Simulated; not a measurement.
# TaRu (P4/mmm): reference runs

Reference runs on TaRu: the cell as given and a disturbed copy.

Everything below comes from runs of the program. Logs are shortened: lines on timing, memory, paths and dates and some standing lists are left out, and cuts for length are marked.

## (1) The structure

It takes space group P4/mmm (No. 123, tetragonal). Conventional cell: a = 3.053 Å, b = 3.053 Å, c = 3.389 Å, α = 90.00°, β = 90.00°, γ = 90.00°. Ta (site symmetry 4/mmm) is surrounded by 8 Ru at 2.74 Å and 4 Ta at 3.05 Å. Around Ru (site symmetry 4/mmm) lie 8 Ta at 2.74 Å and 4 Ru at 3.05 Å.

## (2) Single point, PBE

The input, input.yaml:

```yaml
crystal:
  lattice:
    - [3.053, 0.0, 0.0]
    - [0.0, 3.053, 0.0]
    - [0.0, 0.0, 3.389]
  atoms:
    - { symbol: Ta, position: [0.5, 0.5, 0.5] }
    - { symbol: Ru, position: [0.0, 0.0, 0.0] }
kpoints:
  mp_grid: { grid: [9, 9, 8] }
scf:
  occupations: { method: fermi_dirac, width: 0.05 }
hamiltonian:
  xc: pbe
  pseudopotentials: { kind: all_electron, lapw: { basis_error: 0.001 } }
output:
  forces: true
  stress: true
  eigenvalues: true
  populations: true
```

Potentials or basis: all-electron LAPW, scalar-relativistic.

On the command line:

```console
$ dft run input.yaml --threads 1 --pin off --max-ram 2560MiB --backend cpu --events-out ev --progress --plain --runs-dir out
```

Standard output:

```text
Warning: RAYON_NUM_THREADS=1 ignored (pool sized by the plan → 1); use --threads N
Ta: projections on atomic orbitals take those of the free atom 1s2 2s2 2p6 3s2 3p6 3d10 4s2 4p6 4d10 4f14 5s2 5p6 5d3 6s2, of charge +0.00 (hamiltonian.pseudopotentials.projection_atoms)
Ru: projections on atomic orbitals take those of the free atom 1s2 2s2 2p6 3s2 3p6 3d10 4s2 4p6 4d7 5s1, of charge +0.00 (hamiltonian.pseudopotentials.projection_atoms)
LAPW: plane waves up to 8.488 Å⁻¹, error target 1.0e-3 eV per atom; small_component_spin mean_spin; Ru in spheres of 1.339 Å, 26 of its electrons in bands, Dirac shells []; Ta in spheres of 1.405 Å, 43 of its electrons in bands, Dirac shells [] (how accurate: hamiltonian.pseudopotentials.lapw.basis_error, Limitations)
Engine: dft, x86_64-unknown-linux-gnu
Pseudopotentials: kind: all_electron
Pseudopotential: Ta, LAPW, valence charge 43, lapw/all_electron/scalar/gaussian/Ta, Koelling and Harmon's equation, gaussian nucleus
Pseudopotential: Ru, LAPW, valence charge 26, lapw/all_electron/scalar/gaussian/Ru, Koelling and Harmon's equation, gaussian nucleus
Functional definition: PBE
  parameter kappa = 0.804
  parameter beta = 0.06672455060314922
  exchange = pbe_x(kappa = kappa, mu = beta*pi^2/3)
  correlation = pbe_c(beta = beta)
Crystal: 2 atoms, lattice volume = 31.588 Å³
Basis set: ecut = 274.5145425493544 eV, 329 PW (Γ), exchange–correlation at level 2
Bands: 42, of which v1, the nominal top of the filled ones, is band 35 counted from 1 (34 counted from 0)
Symmetry: 16 space group operations
Space group: P4/mmm (ITA 123), of the structure as read, at distance tolerance 3.2e-5 Å
k-points: 75 of 648
Non-local potential: Ta, projectors of the file, none
Non-local potential: Ru, projectors of the file, none
Initial density: superposition of atomic densities (chi_scale 0.1, normalization cell, long waves kept (reshape's long-wave potential 0.00 eV rms))
Initial wavefunctions: plane waves of lowest kinetic energy (no species holds an atomic orbital)
Functional: x = pbe(κ = 0.804, μ = 0.2195149727645171), c = pbe(β = 0.06672455060314922)
iter 1 solved again at ethr=1.42e-3 eV; its pass at ethr=1.00e-1 eV (dr2=9.82e-1 eV) is discarded
SCF iter   1: F=—  HF=-547865.831494 eV  |F-HF|=—  |Δ(HF+E_count)|=         —  Δρ=5.51e-2  dr2=9.83e-1  ethr=1.42e-3  ⟨swp⟩=2.0  Hψ=19269  notcnv=0
preconditioner: auto → Kerker (q_TF=auto, 3.108 Å⁻¹)  [metal: Δε(μ)=0.049 eV  Ē_g=21.073 eV  σ=0.050 eV  W_gap=0.23  n_scr=18 (ndim 8)  ℏωp=38.0 eV  f_vac=0.000  D(μ)=2.18/eV (n_scr^D=26)]
SCF iter   2: F=—  HF=-547866.108520 eV  |F-HF|=—  |Δ(HF+E_count)|=   2.77e-1  Δρ=7.57e-2  dr2=3.46e0  ethr=1.42e-3  ⟨swp⟩=2.5  Hψ=9638  notcnv=0
SCF iter   3: F=—  HF=-547864.982448 eV  |F-HF|=—  |Δ(HF+E_count)|=    1.13e0  Δρ=2.43e-2  dr2=2.80e-1  ethr=1.42e-3  ⟨swp⟩=2.0  Hψ=8850  notcnv=0
iter 4 solved again at ethr=3.49e-5 eV; its pass at ethr=4.06e-4 eV (dr2=2.41e-2 eV) is discarded
SCF iter   4: F=—  HF=-547864.909483 eV  |F-HF|=—  |Δ(HF+E_count)|=   7.30e-2  Δρ=7.53e-3  dr2=2.41e-2  ethr=3.49e-5  ⟨swp⟩=2.0  Hψ=15696  notcnv=0
SCF iter   5: F=—  HF=-547864.900340 eV  |F-HF|=—  |Δ(HF+E_count)|=         —  Δρ=5.29e-3  dr2=8.33e-3  ethr=3.49e-5  ⟨swp⟩=2.0  Hψ=9306  notcnv=0
the basis was enlarged: its passes take 377.9 KiB over the memory plan, 1 of 1 planned eigensolver slots
SCF iter   6: F=—  HF=-547864.903678 eV  |F-HF|=—  |Δ(HF+E_count)|=   3.34e-3  Δρ=3.42e-3  dr2=4.17e-3  ethr=1.21e-5  ⟨swp⟩=2.0  Hψ=9254  notcnv=0
SCF iter   7: F=—  HF=-547864.901979 eV  |F-HF|=—  |Δ(HF+E_count)|=   1.70e-3  Δρ=2.33e-3  dr2=2.85e-3  ethr=6.04e-6  ⟨swp⟩=2.0  Hψ=8984  notcnv=0
SCF iter   8: F=—  HF=-547864.901029 eV  |F-HF|=—  |Δ(HF+E_count)|=   9.50e-4  Δρ=4.42e-4  dr2=3.86e-5  ethr=4.13e-6  ⟨swp⟩=2.0  Hψ=9097  notcnv=0
SCF iter   9: F=—  HF=-547864.901016 eV  |F-HF|=—  |Δ(HF+E_count)|=   1.31e-5  Δρ=1.65e-4  dr2=7.43e-6  ethr=5.60e-8  ⟨swp⟩=2.0  Hψ=9307  notcnv=0
SCF iter  10: F=—  HF=-547864.901018 eV  |F-HF|=—  |Δ(HF+E_count)|=   2.47e-6  Δρ=1.33e-4  dr2=1.09e-5  ethr=1.08e-8  ⟨swp⟩=2.0  Hψ=9307  notcnv=0  recentre
SCF iter  11: F=—  HF=-547864.901016 eV  |F-HF|=—  |Δ(HF+E_count)|=   2.41e-6  Δρ=2.25e-5  dr2=2.71e-7  ethr=1.08e-8  ⟨swp⟩=2.0  Hψ=9307  notcnv=0
SCF iter  12: F=-547864.901016 eV  HF=-547864.901016 eV  |F-HF|=4.92e-8  |Δ(HF+E_count)|=   1.51e-9  Δρ=1.04e-5  dr2=5.54e-8  ethr=3.92e-10  ⟨swp⟩=2.0  Hψ=9307  notcnv=0
SCF 1 converged in 12 iterations: F = -547864.901016 eV  dr2 = 5.54e-8
SCF converged after 12 iterations
Free energy (F): -547864.901016 eV
Harris-Foulkes:  -547864.901016 eV  (|F-HF|=4.92e-8)
Internal energy: -547864.879824 eV  (E = F + TS)
E sigma→0 (E₀):  -547864.890420 eV
Entropy (-TS):   -0.021192 eV (-10.596 meV/atom)
Fermi energy:    25.970939 eV
--- Per-component energies (eV) ---
  E_band       = -6531.857624
  E_kinetic    = 602149.676021
  E_xc         = -12265.386638
  E_electrostatic = -1137749.169207  (all electrons and nuclei)
  E_smearing   = -0.021192  (= −TS)
  E_closure    = 0.000000  (closes the sum)
  E_atoms      = -547845.313447  (free atoms, spherical and without spin; not in F)
  Σ components = -547864.901016   (vs F -547864.901016, Δ=0.00e0)
  Basis errors (estimates in eV, not in F): energy 2.6e-4 per atom: plane waves 2.2e-4 (1.1e-4 summed), levels above the bands 6.9e-91, relativity 6.4e-8, radial functions 3.9e-5, core shells 9.7e-7; eigenvalues (radial functions only) 4.3e-6; not estimated: angular momenta, meshes, grids; target (lapw.basis_error) 1.0e-3; muffin-tin radii Ru 1.339 Å, Ta 1.405 Å
--- Forces (eV/Å), atoms counted from 1 ---
  atom   1  Ta    -0.00000000     0.00000000     0.00000000
  atom   2  Ru     0.00000000     0.00000000     0.00000000
  max |Σ_I F_I| component: 1.03e-29 eV/Å
--- Stress (GPa, compression-positive) ---
        3.119097       0.000000       0.000000
        0.000000       3.119097       0.000000
        0.000000       0.000000       3.881615
  P = ⅓ Tr σ = 3.3733 GPa (33.733 kbar)
--- Band table (eV; the first three rows and the last of 75) ---
  k-point 0: bands = ["-369.8332", "-369.8332", "-369.8328", "-243.8270", "-243.8192", "-243.7969", "-243.7969", "-243.7730", "-191.3996", "-191.3913", "-191.3888", "-191.3804", "-191.3804", "-47.0136", "-42.4598", "-17.0204", "-16.9679", "-16.9679", "-8.8900", "-8.7538", "-8.7538", "5.7218", "5.7228", "5.7228", "5.7311", "5.7387", "5.7387", "5.7406", "17.2711", "20.0793", "20.3042", "23.5642", "23.5642", "24.4156", "26.3844", "27.7206", "30.2664", "30.3696", "30.3696", "32.4212", "35.2326", "35.2326"]
  k-point 1: bands = ["-369.8332", "-369.8332", "-369.8328", "-243.8270", "-243.8192", "-243.7969", "-243.7969", "-243.7730", "-191.3996", "-191.3913", "-191.3888", "-191.3804", "-191.3804", "-47.0129", "-42.4597", "-17.0253", "-16.9662", "-16.9662", "-8.9194", "-8.7555", "-8.7555", "5.7200", "5.7231", "5.7231", "5.7305", "5.7390", "5.7390", "5.7402", "17.5717", "20.2830", "20.4543", "23.6101", "23.6101", "24.4974", "26.0308", "27.6700", "29.5931", "29.5931", "30.0918", "31.6043", "36.3422", "36.3422"]
  k-point 2: bands = ["-369.8332", "-369.8332", "-369.8328", "-243.8270", "-243.8192", "-243.7969", "-243.7969", "-243.7730", "-191.3996", "-191.3913", "-191.3888", "-191.3804", "-191.3804", "-47.0111", "-42.4594", "-17.0370", "-16.9620", "-16.9620", "-8.9897", "-8.7596", "-8.7596", "5.7157", "5.7236", "5.7236", "5.7289", "5.7391", "5.7399", "5.7399", "18.4123", "20.7836", "20.8912", "23.7536", "23.7536", "24.7137", "25.1438", "27.3424", "28.2598", "28.2598", "29.6595", "30.1231", "38.6475", "38.6475"]
  k-point 74: bands = ["-369.8332", "-369.8332", "-369.8328", "-243.8270", "-243.8192", "-243.7969", "-243.7969", "-243.7730", "-191.3996", "-191.3913", "-191.3888", "-191.3804", "-191.3804", "-46.9860", "-42.4158", "-17.0972", "-17.0958", "-17.0287", "-9.1492", "-9.1463", "-8.9954", "5.7186", "5.7187", "5.7241", "5.7297", "5.7342", "5.7344", "5.7521", "22.0677", "22.2497", "22.4998", "22.9776", "23.2899", "23.3202", "25.5517", "26.3217", "29.6406", "30.7029", "33.7964", "33.8201", "35.6275", "35.9360"]
--- Löwdin populations: 2 sites ---
  site symbol       q [e]
     0     Ta     72.7117
     1     Ru     44.0806
  spilling = 0.001775 (of n_electrons = 117.000000)
```

It took 42 s on 1 thread of Intel Xeon Platinum 8259CL at 2.50GHz (Skylake/Cascade Lake), shared host; peak memory 0.51 GiB.

Results:

```yaml
Free_energy: -547864.9010 eV
Pressure: 3.4 GPa
Band_gap_on_the_k_mesh: none (metal or under the smearing width)
```

Spin-orbit coupling is left out, which matters for the levels of Ta.

## (3) Single point, PBE (atoms moved at random, drawn with an rms of 0.05 Å)

Edit input.yaml of step 2 so:

```diff
@@ -6,4 +6,4 @@
   atoms:
-    - { symbol: Ta, position: [0.5, 0.5, 0.5] }
-    - { symbol: Ru, position: [0.0, 0.0, 0.0] }
+    - { symbol: Ta, position: [0.501836, 0.508851, 0.484681] }
+    - { symbol: Ru, position: [0.001017, -0.006649, -0.003592] }
 kpoints:
```

Potentials or basis: all-electron LAPW, scalar-relativistic.

On the command line:

```console
$ dft run input.yaml --threads 1 --pin off --max-ram 2560MiB --backend cpu --events-out ev --progress --plain --runs-dir out
```

Standard output:

```text
Warning: RAYON_NUM_THREADS=1 ignored (pool sized by the plan → 1); use --threads N
Ta: projections on atomic orbitals take those of the free atom 1s2 2s2 2p6 3s2 3p6 3d10 4s2 4p6 4d10 4f14 5s2 5p6 5d3 6s2, of charge +0.00 (hamiltonian.pseudopotentials.projection_atoms)
Ru: projections on atomic orbitals take those of the free atom 1s2 2s2 2p6 3s2 3p6 3d10 4s2 4p6 4d7 5s1, of charge +0.00 (hamiltonian.pseudopotentials.projection_atoms)
LAPW: plane waves up to 8.684 Å⁻¹, error target 1.0e-3 eV per atom; small_component_spin mean_spin; Ru in spheres of 1.311 Å, 32 of its electrons in bands, Dirac shells []; Ta in spheres of 1.381 Å, 43 of its electrons in bands, Dirac shells [] (how accurate: hamiltonian.pseudopotentials.lapw.basis_error, Limitations)
[... 3 set-up lines as earlier in the session ...]
Pseudopotential: Ru, LAPW, valence charge 32, lapw/all_electron/scalar/gaussian/Ru, Koelling and Harmon's equation, gaussian nucleus
[... 5 set-up lines as earlier in the session ...]
Crystal: 2 atoms, lattice volume = 31.588 Å³
Basis set: ecut = 287.3045187121221 eV, 345 PW (Γ), exchange–correlation at level 2
Bands: 45, of which v1, the nominal top of the filled ones, is band 38 counted from 1 (37 counted from 0)
Symmetry: 1 space group operations
Space group: P1 (ITA 1), of the structure as read, at distance tolerance 3.2e-5 Å
k-points: 325 of 648 (time reversal used)
[... 5 set-up lines as earlier in the session ...]
iter 1 solved again at ethr=1.51e-3 eV; its pass at ethr=1.00e-1 eV (dr2=1.13e0 eV) is discarded
SCF iter   1: F=—  HF=-547865.818936 eV  |F-HF|=—  |Δ(HF+E_count)|=         —  Δρ=5.90e-2  dr2=1.13e0  ethr=1.51e-3  ⟨swp⟩=2.0  Hψ=87264  notcnv=0
preconditioner: auto → Kerker (q_TF=auto, 3.151 Å⁻¹)  [metal: Δε(μ)=0.003 eV  Ē_g=21.057 eV  σ=0.050 eV  W_gap=0.01  n_scr=18 (ndim 8)  ℏωp=38.0 eV  f_vac=0.000  D(μ)=2.12/eV (n_scr^D=26)]
SCF iter   2: F=—  HF=-547865.992200 eV  |F-HF|=—  |Δ(HF+E_count)|=   1.73e-1  Δρ=7.41e-2  dr2=3.37e0  ethr=1.51e-3  ⟨swp⟩=2.4  Hψ=43698  notcnv=0
SCF iter   3: F=—  HF=-547864.958791 eV  |F-HF|=—  |Δ(HF+E_count)|=    1.03e0  Δρ=2.34e-2  dr2=2.31e-1  ethr=1.51e-3  ⟨swp⟩=2.0  Hψ=40300  notcnv=0
SCF iter   4: F=—  HF=-547864.898429 eV  |F-HF|=—  |Δ(HF+E_count)|=   6.04e-2  Δρ=8.58e-3  dr2=3.19e-2  ethr=3.07e-4  ⟨swp⟩=2.0  Hψ=44077  notcnv=0
SCF iter   5: F=—  HF=-547864.889879 eV  |F-HF|=—  |Δ(HF+E_count)|=         —  Δρ=5.81e-3  dr2=1.08e-2  ethr=4.26e-5  ⟨swp⟩=2.0  Hψ=43254  notcnv=0
the basis was enlarged: its passes take 322.4 KiB over the memory plan, 1 of 1 planned eigensolver slots
SCF iter   6: F=—  HF=-547864.892683 eV  |F-HF|=—  |Δ(HF+E_count)|=   2.80e-3  Δρ=3.47e-3  dr2=3.93e-3  ethr=1.44e-5  ⟨swp⟩=2.0  Hψ=43254  notcnv=0
SCF iter   7: F=—  HF=-547864.891363 eV  |F-HF|=—  |Δ(HF+E_count)|=   1.32e-3  Δρ=2.08e-3  dr2=2.16e-3  ethr=5.24e-6  ⟨swp⟩=2.0  Hψ=43250  notcnv=0
iter 8 solved again at ethr=5.24e-8 eV; its pass at ethr=2.88e-6 eV (dr2=3.93e-5 eV) is discarded
SCF iter   8: F=—  HF=-547864.890675 eV  |F-HF|=—  |Δ(HF+E_count)|=   6.88e-4  Δρ=4.53e-4  dr2=3.93e-5  ethr=5.24e-8  ⟨swp⟩=2.0  Hψ=73162  notcnv=0
SCF iter   9: F=—  HF=-547864.890656 eV  |F-HF|=—  |Δ(HF+E_count)|=   1.87e-5  Δρ=1.72e-4  dr2=8.50e-6  ethr=5.24e-8  ⟨swp⟩=2.0  Hψ=43252  notcnv=0
SCF iter  10: F=—  HF=-547864.890658 eV  |F-HF|=—  |Δ(HF+E_count)|=   2.23e-6  Δρ=1.33e-4  dr2=1.10e-5  ethr=1.13e-8  ⟨swp⟩=2.0  Hψ=43252  notcnv=0
SCF iter  11: F=—  HF=-547864.890656 eV  |F-HF|=—  |Δ(HF+E_count)|=   2.34e-6  Δρ=2.49e-5  dr2=3.57e-7  ethr=1.13e-8  ⟨swp⟩=2.0  Hψ=43252  notcnv=0
SCF iter  12: F=-547864.890656 eV  HF=-547864.890656 eV  |F-HF|=6.73e-8  |Δ(HF+E_count)|=   2.31e-8  Δρ=1.18e-5  dr2=7.20e-8  ethr=4.76e-10  ⟨swp⟩=2.0  Hψ=43252  notcnv=0
SCF 1 converged in 12 iterations: F = -547864.890656 eV  dr2 = 7.20e-8
SCF converged after 12 iterations
Free energy (F): -547864.890656 eV
Harris-Foulkes:  -547864.890656 eV  (|F-HF|=6.73e-8)
Internal energy: -547864.869940 eV  (E = F + TS)
E sigma→0 (E₀):  -547864.880298 eV
Entropy (-TS):   -0.020716 eV (-10.358 meV/atom)
Fermi energy:    25.969204 eV
--- Per-component energies (eV) ---
  E_band       = -9038.144158
  E_kinetic    = 602149.846893
  E_xc         = -12265.422889
  E_electrostatic = -1137749.293943  (all electrons and nuclei)
  E_smearing   = -0.020716  (= −TS)
  E_closure    = 0.000000  (closes the sum)
  E_atoms      = -547845.313447  (free atoms, spherical and without spin; not in F)
  Σ components = -547864.890656   (vs F -547864.890656, Δ=0.00e0)
  Basis errors (estimates in eV, not in F): energy 2.7e-4 per atom: plane waves 2.3e-4 (1.2e-4 summed), levels above the bands 5.4e-92, relativity 6.4e-8, radial functions 4.5e-5, core shells 6.6e-8; eigenvalues (radial functions only) 2.8e-6; not estimated: angular momenta, meshes, grids; target (lapw.basis_error) 1.0e-3; muffin-tin radii Ru 1.311 Å, Ta 1.381 Å
--- Forces (eV/Å), atoms counted from 1 ---
  atom   1  Ta    -0.01354024    -0.25549096     0.21365176
  atom   2  Ru     0.01354061     0.25549639    -0.21366216
  max |Σ_I F_I| component: 1.04e-5 eV/Å
--- Stress (GPa, compression-positive) ---
        3.503317       0.006207      -0.000658
        0.006207       3.330723      -0.035858
       -0.000658      -0.035858       4.151036
  P = ⅓ Tr σ = 3.6617 GPa (36.617 kbar)
--- Band table (eV; the first three rows and the last of 325) ---
  k-point 0: bands = ["-417.7575", "-417.7382", "-417.7364", "-369.8278", "-369.8272", "-369.8271", "-243.8252", "-243.8179", "-243.7957", "-243.7947", "-243.7718", "-191.3942", "-191.3852", "-191.3830", "-191.3751", "-191.3745", "-47.0142", "-42.4548", "-17.0210", "-16.9710", "-16.9682", "-8.8869", "-8.7501", "-8.7491", "5.7270", "5.7285", "5.7286", "5.7365", "5.7440", "5.7444", "5.7461", "17.2734", "20.0797", "20.3016", "23.5572", "23.5730", "24.4124", "26.3770", "27.6997", "30.2598", "30.3455", "30.3731", "32.4507", "35.2362", "35.2665"]
  k-point 1: bands = ["-417.7575", "-417.7382", "-417.7364", "-369.8278", "-369.8272", "-369.8271", "-243.8252", "-243.8179", "-243.7957", "-243.7947", "-243.7718", "-191.3942", "-191.3852", "-191.3830", "-191.3751", "-191.3745", "-47.0134", "-42.4547", "-17.0259", "-16.9693", "-16.9665", "-8.9163", "-8.7517", "-8.7508", "5.7253", "5.7288", "5.7289", "5.7359", "5.7443", "5.7446", "5.7458", "17.5740", "20.2831", "20.4497", "23.6027", "23.6189", "24.4926", "26.0219", "27.6475", "29.5930", "29.5960", "30.0921", "31.6317", "36.3439", "36.3475"]
  k-point 2: bands = ["-417.7575", "-417.7382", "-417.7364", "-369.8278", "-369.8272", "-369.8271", "-243.8252", "-243.8179", "-243.7957", "-243.7947", "-243.7718", "-191.3942", "-191.3852", "-191.3830", "-191.3751", "-191.3745", "-47.0116", "-42.4544", "-17.0376", "-16.9650", "-16.9625", "-8.9866", "-8.7556", "-8.7550", "5.7210", "5.7293", "5.7295", "5.7343", "5.7446", "5.7451", "5.7457", "18.4145", "20.7834", "20.8805", "23.7454", "23.7587", "24.7035", "25.1408", "27.3162", "28.2678", "28.2836", "29.6684", "30.1501", "38.6030", "38.6471"]
  k-point 324: bands = ["-417.7575", "-417.7382", "-417.7364", "-369.8278", "-369.8272", "-369.8271", "-243.8252", "-243.8179", "-243.7957", "-243.7947", "-243.7718", "-191.3942", "-191.3852", "-191.3830", "-191.3751", "-191.3745", "-46.9987", "-42.4342", "-17.1187", "-17.0003", "-16.9667", "-9.1853", "-8.8943", "-8.7784", "5.7154", "5.7252", "5.7282", "5.7365", "5.7399", "5.7479", "5.7516", "20.7764", "21.6434", "22.1977", "22.8598", "23.5054", "23.7944", "25.3226", "26.0291", "27.1233", "28.2924", "29.1997", "31.6486", "38.3142", "39.5705"]
--- Löwdin populations: 2 sites ---
  site symbol       q [e]
     0     Ta     72.7127
     1     Ru     44.0804
  spilling = 0.001768 (of n_electrons = 117.000000)
```

populations.tsv:

```text
# site	symbol	l	j	q
# orbitals = lowdin
# n_electrons = 117.000000
# spilling = 0.001768
# projection_atom_Ta: 1s2 2s2 2p6 3s2 3p6 3d10 4s2 4p6 4d10 4f14 5s2 5p6 5d3 6s2
# projection_atom_Ru: 1s2 2s2 2p6 3s2 3p6 3d10 4s2 4p6 4d7 5s1
0	Ta	0_1S	-	2.000000
0	Ta	0_2S	-	1.999980
0	Ta	0_3S	-	1.999745
0	Ta	0_4S	-	1.997383
0	Ta	0_5S	-	1.958246
0	Ta	0_6S	-	0.877497
0	Ta	1_2P	-	6.000000
0	Ta	1_3P	-	5.999999
0	Ta	1_4P	-	5.999929
0	Ta	1_5P	-	5.989932
0	Ta	2_3D	-	10.000000
0	Ta	2_4D	-	9.999961
0	Ta	2_5D	-	3.890761
0	Ta	3_4F	-	13.999237
1	Ru	0_1S	-	1.999996
1	Ru	0_2S	-	1.999831
1	Ru	0_3S	-	1.997186
1	Ru	0_4S	-	1.953754
1	Ru	0_5S	-	0.811781
1	Ru	1_2P	-	5.999999
1	Ru	1_3P	-	5.999904
1	Ru	1_4P	-	5.985642
1	Ru	2_3D	-	9.999980
1	Ru	2_4D	-	7.332347
```

Run time: 4.9 min. Hardware: 1 thread of Intel Xeon Platinum 8259CL at 2.50GHz (Skylake/Cascade Lake), shared host; peak memory 1.2 GiB.

What came out:

- Free energy: -547864.8907 eV
- Pressure: 3.7 GPa
- Largest force: 0.333 eV/Å
- Band gap on the k mesh: none (metal or under the smearing width)

Forces on the atoms (eV/Å):
```
Ta  -0.014 -0.255  0.214
Ru   0.014  0.255 -0.214
```

Stress tensor (GPa, compression positive):
```
 3.50  0.01  0.00
 0.01  3.33 -0.04
 0.00 -0.04  4.15
```
